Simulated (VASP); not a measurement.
Runs of VASP 6.6.1 on AlGaN2. The structure is trigonal, space group P3m1 (No. 156). Conventional cell: a = 3.171 Å, b = 3.171 Å, c = 5.140 Å, α = 90.00°, β = 90.00°, γ = 120.00°. Al (site symmetry 3m) has 4 N at 1.91 to 1.92 Å as nearest neighbours. Ga (site symmetry 3m) is surrounded by 4 N at 1.95 to 1.98 Å. N (site symmetry 3m) has 3 Al at 1.92 Å and 1 Ga at 1.98 Å as nearest neighbours. Around N (site symmetry 3m) lie 1 Al at 1.91 Å and 3 Ga at 1.95 Å. The cell comes from a database or a generator and needn't be the stable form of this composition.

| task | cell | k mesh | cutoff (eV) | smearing | gap on the mesh (eV) | pressure (GPa) | relaxed volume (Å³/atom) | largest force (eV/Å) |
| --- | --- | --- | --- | --- | --- | --- | --- | --- |
| single point | P3m1, 11.19 Å³/atom | 6 × 6 × 4 | 520 | gaussian 0.1 eV | 2.70 | (b) | - | 0.02 |
| relaxation of cell and atoms | relaxed | 6 × 6 × 4 | 600 | gaussian 0.1 eV | 2.70 | 0.0 | 11.19 | 0.02 |
| single point | P3m1, 11.2 Å³/atom | 9 × 9 × 6 | 520 | gaussian 0.02 eV | 2.69 | -0.1 | - | 0.02 |
| relaxation of cell and atoms | relaxed | 9 × 9 × 6 | 600 | gaussian 0.02 eV | 2.70 | 0.0 | 11.19 | 0.01 |
| single point | P3m1, 10.92 Å³/atom | 6 × 6 × 4 | 520 | gaussian 0.1 eV | (a) | 4.9 | - | 0.04 |

Alike in all rows: level PBE; potentials or basis VASP PAW PBE potentials, release 64 (Al, Ga_d, N); no spin polarisation.

Question: Estimate the missing entries.

Answer: (a) 2.88; (b) 0.1.

A k mesh can miss the band edges, and the runs leave out spin-orbit coupling on Ga.

Wall-clock times with 4 atoms in the input: PBE single point (3 runs), 15 to 31 s each; PBE cell relaxation (2 runs), 45 to 79 s each. They ran on one MPI rank of Intel Xeon Platinum 8488C (Sapphire Rapids). Launch command: `mpirun -np 1 vasp_std > vasp.out`. This isn't a like-for-like benchmark. The hosts were shared, so the times are rough.
